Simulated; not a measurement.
## Structures of ZnAs: which is lowest?

Plane-wave DFT with scalar-relativistic PAW potentials, cutoff 500 eV, Γ-centred meshes chosen by cell and gap, Gaussian smearing with energies taken to zero width. Every cell was relaxed (cell and atoms) in a run of its own, within the symmetry of its start. Functional: r2SCAN.

Relaxed structures (starts from databases or built by putting these elements on another compound's sites):
A. F-43m, 2 atoms in the computed cell, a = 5.608 Å; sites (symmetry × multiplicity) Zn -43m × 4, As -43m × 4; start: built
B. Pbca, 16 atoms in the computed cell, a = 5.677 Å, b = 7.241 Å, c = 7.562 Å; sites (symmetry × multiplicity) Zn 1 × 8, As 1 × 8; start: database

Q: Rank them by energy. Could pressure change the order?

A:
| structure | group | E − E(lowest) (meV/atom) | V (Å³/atom) | gap on mesh (eV) |
| --- | --- | --- | --- | --- |
| B | Pbca | 0.0 | 19.43 | 0.88 |
| A | F-43m | 219 | 22.05 | 0.00 |

B is lowest, 219 meV/atom under A. The lowest is also the densest of these, so pressure wouldn't bring one of the others in at first order. Other structures may lie lower than all of these, and vibrations aren't counted.

Timing: of two timed runs behind this (r2SCAN cell relaxation; inputs of 2 to 16 atoms), the shorter took 2.6 min of wall time and the longer 6 min, on 1 to 4 threads of AMD EPYC 7571 or Arm Neoverse V1. The hosts were shared, so the times are rough. The program was a development build.
